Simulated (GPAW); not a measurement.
InTe, 2 atoms in the cell. The structure is cubic, space group Fm-3m (No. 225). Conventional cell: a = 6.160 Å, b = 6.160 Å, c = 6.160 Å, α = 90.00°, β = 90.00°, γ = 90.00°. Te (site symmetry m-3m) has 6 In at 3.08 Å as nearest neighbours. In (site symmetry m-3m) is surrounded by 6 Te at 3.08 Å. 

- Program: GPAW 26.7.0
- Task: single point
- Functional: PBE
- Potentials or basis: GPAW PAW data sets (gpaw-data 1.2.1)
- Cutoff: 600 eV
- Basis: pw
- k mesh: 8 × 8 × 8
- Occupations: gaussian, width 0.016 eV
- Spin: no spin polarisation
- Maxiter: 150

Potentials or basis: GPAW PAW data sets (gpaw-data 1.2.1), pw.

Run with:

```bash
$ OMP_NUM_THREADS=1 python run.py
```

Hardware: 1 thread of Arm Neoverse V1 (shared host).

How long does it take, and how much memory?

Wall time 16 s on 1 thread of Arm Neoverse V1, on a shared host, peak memory 0.17 GiB. Counts: scf iterations 9, plane waves 1964, bands 18, k points 29.
